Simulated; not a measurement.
From formation energies to a reaction energy: TiBr2

Method: DFT PBE, scalar-relativistic, plane waves, PAW. Settings: cutoff 420 eV, Γ-centred meshes spaced at most about 0.3 Å⁻¹, and about 0.25 Å⁻¹ or finer for metals (2π included), Gaussian smearing. Spin is collinear.

Energies over the elements count from the elements' standard structures at the same level, with no fitted energy shifts. The references include crystalline Br.

These are static total energies at zero pressure. For metals, differences of a few meV/atom aren't resolved. No dispersion correction is applied, so the spacing and binding between layers, chains or molecules are poorly described (TiBr2 P-3m1, TiBr3 P-1). In such compounds of Ti a zero gap at this level may well be an artefact, since no Hubbard U is applied. The reference form of Br is held partly by dispersion forces, which this level lacks. The magnetic state reached may not be the lowest.

A trial structure of TiBr2 (reached from: FeBr2 type (P-3m1); relaxed: space group P-3m1 (No. 164), a = 3.736 Å, c = 7.427 Å) has a formation energy of -1.066 eV/atom. At its composition the lowest mixture among the elements and 3 reference phases computed alike (known compounds that weren't computed, and may change it: Ti7Br16) consists of these:

```csv
phase,source,ΔE_f (eV/atom)
Ti (solid),element,-0.005
TiBr3 (P-1),COD,-1.231
```

The lowest database cell of Ti (-0.005) lies slightly below the reference, hence the non-zero entry.

Question: Write the balanced decomposition and find its energy per atom, per formula unit and per mole of formula units.

Answer: Balancing Ti and Br gives 3 TiBr2 → Ti + 2 TiBr3. The left side holds 9 atoms, and the products take 1/9 (Ti) and 8/9 (TiBr3) of them. The mixture therefore lies at 1/9 × (-0.005) + 8/9 × (-1.231) = -1.095 eV/atom. The reaction energy is -1.095 − (-1.066) = -0.029 eV/atom. Times 3 atoms that is -0.087 eV per TiBr2, and times 96.485 it is -8 kJ per mole of TiBr2. Decomposition is downhill, so the trial structure is unstable against this mixture. A margin this small is within the errors of the functional.
